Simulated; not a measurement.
ZrB, DFT, PBEsol, all-electron LAPW, scalar-relativistic, run on 1 thread of Arm Neoverse V2 on a shared host.

The cell comes from COD entry 9008776, which wasn't checked; take it as a given geometry. The listed cell was then made from it by scaling, straining or moving an atom.

Command: `dft run input.yaml --threads 1 --pin off --max-ram 3072MiB --backend cpu --events-out ev --progress --plain --runs-dir out`

```yaml
crystal:
  lattice:
    - [0.0, 2.3715, 2.325]
    - [2.3715, 0.0, 2.325]
    - [2.3715, 2.3715, 0.0]
  atoms:
    - { symbol: Zr, position: [0.0, 0.0, 0.0] }
    - { symbol: B, position: [0.5, 0.5, 0.5] }
kpoints:
  mp_grid: { grid: [14, 14, 14] }
  band_path:
    path:
      - [0.0, 0.0, 0.0]
      - [0.0, 0.5, 0.5]
      - [0.25, 0.75, 0.5]
      - [0.0, 0.5, 0.0]
      - [0.0, 0.0, 0.0]
      - [0.5, 0.5, 0.0]
      - [0.38005, 0.61995, 0.0]
      - [-0.38005, 0.38005, 0.0]
      - [0.0, 0.0, 0.0]
    npoints: 5
scf:
  occupations: { method: fermi_dirac, width: 0.05 }
hamiltonian:
  xc: pbesol
  pseudopotentials: { kind: all_electron, lapw: { basis_error: 0.00025 } }
output:
  forces: true
  stress: true
  eigenvalues: true
```

How large is the problem that the program sets up?

244 irreducible k-points, 283 plane waves at Γ, 22 bands.

About how long does it take, and how much memory does it use?

46 s of wall time for 9 SCF iterations, with a peak of 0.68 GiB. Times on shared machines scatter by tens of per cent.
